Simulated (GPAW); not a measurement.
Cu3Pd:

```xyz
4
Lattice="3.6900 0.0000 0.0000 0.0000 3.6900 0.0000 0.0000 0.0000 3.6900" Properties=species:S:1:pos:R:3 pbc="T T T"
Pd    0.0000    0.0000    0.0000
Cu    1.8450    1.8450    0.0000
Cu    1.8450    0.0000    1.8450
Cu    0.0000    1.8450    1.8450
```

| Item | Value |
| --- | --- |
| Program | GPAW 26.7.0 |
| Task | relaxation of cell and atoms |
| Functional | PBEsol |
| Dispersion | D3(BJ) |
| Potentials or basis | PAW data sets generated in the run's folder for this functional |
| Cutoff | 600 eV |
| Basis | pw |
| k mesh | 7 × 7 × 7 |
| Occupations | fermi-dirac, width 0.05 eV |
| Spin | no spin polarisation |

At the start: pressure -10.2 GPa; volume 12.56 Å³/atom.

Problem. How do energy, volume and symmetry change on relaxing?

Solution. Over 4 steps the energy falls by 24.3 meV/atom and the volume is 11.83 Å³/atom (-5.8 %); space group Pm-3m (No. 221, to 0.05 Å).

The path:
```tsv
step	energy change (eV)	largest force (eV/Å)	pressure (GPa)	volume (Å³)
1	0.0000	0.0000	-10.21	50.24
2	-0.0253	0.0000	-8.96	49.81
3	-0.0960	0.0000	1.09	47.04
4	-0.0971	0.0000	-0.09	47.32
```

Final structure:
```cif
data_structure
_symmetry_space_group_name_H-M 'P 1'
_symmetry_Int_Tables_number 1
_cell_length_a 3.6171
_cell_length_b 3.6171
_cell_length_c 3.6171
_cell_angle_alpha 90.000
_cell_angle_beta 90.000
_cell_angle_gamma 90.000
_cell_volume 47.32
loop_
_atom_site_label
_atom_site_type_symbol
_atom_site_fract_x
_atom_site_fract_y
_atom_site_fract_z
_atom_site_occupancy
Pd1 Pd 0.00000 0.00000 0.00000 1
Cu1 Cu 0.50000 0.50000 0.00000 1
Cu2 Cu 0.50000 0.00000 0.50000 1
Cu3 Cu 0.00000 0.50000 0.50000 1
```

Caveat: with these Cu and Au data sets, volumes or pressures lay over 1.5 % or 2 GPa off other programs in two to four cells of ten; the real-space grid changes only in steps as the cell moves; pairwise dispersion overbinds metals, which lowers pressure and volume.

The PBEsol+D3(BJ) cell relaxation behind this (4 atoms in its input) took 2.5 min of wall time on one thread of Arm Neoverse V1. The host was shared with other jobs.
